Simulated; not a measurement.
AlN: equation of state with RPBE+D3(BJ)

The system is AlN.

```
Al N
1.0
     0.00000    2.18399    2.18399
     2.18399    0.00000    2.18399
     2.18399    2.18399    0.00000
Al N
1 1
Direct
  0.00000 0.00000 0.00000
  0.25000 0.25000 0.25000
```

Measurements of this composition are mostly on another form, of space group No. 186.

```json
{
 "Program": "unnamed code",
 "Task": "equation of state",
 "Functional": "RPBE",
 "Dispersion": "D3(BJ)",
 "Potentials or basis": "built-in PAW",
 "Cutoff": "420 eV",
 "Density cutoff": "1680 eV",
 "k mesh": "10 × 10 × 10",
 "Occupations": "fermi-dirac, width 0.05 eV",
 "Spin": "no spin polarisation"
}
```

The equilibrium volume is 9.79 Å³/atom (rough: see the caveat) and the bulk modulus is 229 GPa (rough).

Energy against volume, from the lowest point:
```tsv
volume (Å³/atom)	energy (meV/atom)
9.792	0.00
10.001	3.20
10.209	12.06
10.417	26.10
10.626	44.75
10.834	67.57
11.042	94.17
```

All runs of the series together: 23 s on 2 threads of Intel(R) Xeon(R) Processor @ 2.50GHz (Skylake/Cascade Lake), with other jobs on the host.

Caveat: the potentials were made for another functional, which shifts forces and pressure; the minimum lies near or beyond the end of the volumes run.
